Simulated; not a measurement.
## Calculated ¹⁷O NMR of the central transition for Tl2CrO4

Cell: a COD entry, its atoms then relaxed with PBE in this cell.

Space group Pnma (No. 62); a = 7.9080, b = 5.9130, c = 10.7300 Å.

```
site  Wyckoff  site symmetry       x       y       z
  Cr       4c            .m.  0.2245  0.2500  0.4240
 Tl5       4c            .m.  0.6764  0.2500  0.4195
 Tl9       4c            .m.  0.9882  0.2500  0.7063
 O13       4c            .m.  0.0163  0.2500  0.4115
 O17       4c            .m.  0.2780  0.2500  0.5742
 O21       8d              1  0.3025  0.0185  0.3584
```

One atom of each set is listed.

Computed with an electronic-structure code: DFT, PBE, plane waves and PAW, scalar-relativistic, 420 eV cutoff, Γ-centred 3×4×2 k-points, Fermi–Dirac smearing 0.02 eV.

¹⁷O has I = 5/2 and Q = -25.58 mb (Pyykkö 2018); at 23.5 T its Larmor frequency is ν₀ = 135.7 MHz. Only the quadrupole interaction is simulated: positions count from each site's isotropic chemical shift, and J coupling is left out, as are shift anisotropy and dipolar coupling, which fast spinning averages.

(1) What does the ¹⁷O spectrum (fast magic-angle spinning) show for each site?

Results:

(1) 

```tsv
site	first shell	C_Q (MHz)	η	P_Q (MHz)	δ_QIS (ppm)	breadth (kHz)
O13	1 Cr at 1.65 Å; also 4 Tl at 2.69–3.22 Å	-1.81	0.26	1.83	-1.09	0.339
O17	1 Cr at 1.67 Å; also 4 Tl at 2.69–2.98 Å	-1.46	0.25	1.47	-0.706	0.218
O21	1 Cr at 1.66 Å; also 4 Tl at 2.82–3.32 Å	-1.44	0.43	1.48	-0.716	0.225
```

δ_QIS = −(ν_Q²/30ν₀²)[I(I+1) − 3/4](1 + η²/3) × 10⁶ ppm with ν_Q = 3|C_Q|/[2I(2I−1)]; it falls as 1/B₀² in ppm, and the breadth as 1/B₀ in kHz.

At O13, O17 and O21 V_zz points along its bond to Cr (within 5°) in each case.

The database positions were far from equilibrium, so the relaxed structure may not be the compound's real one.

The relaxation (6 steps) took 7.4 min of wall time (7.4 min of CPU time) and 1.3 GiB at its peak, on 1 thread of Arm Neoverse V2 (aarch64; 8 cores open to the job, memory cap 3.0 GiB, no GPU), a shared host with a load of 0.3 a core.
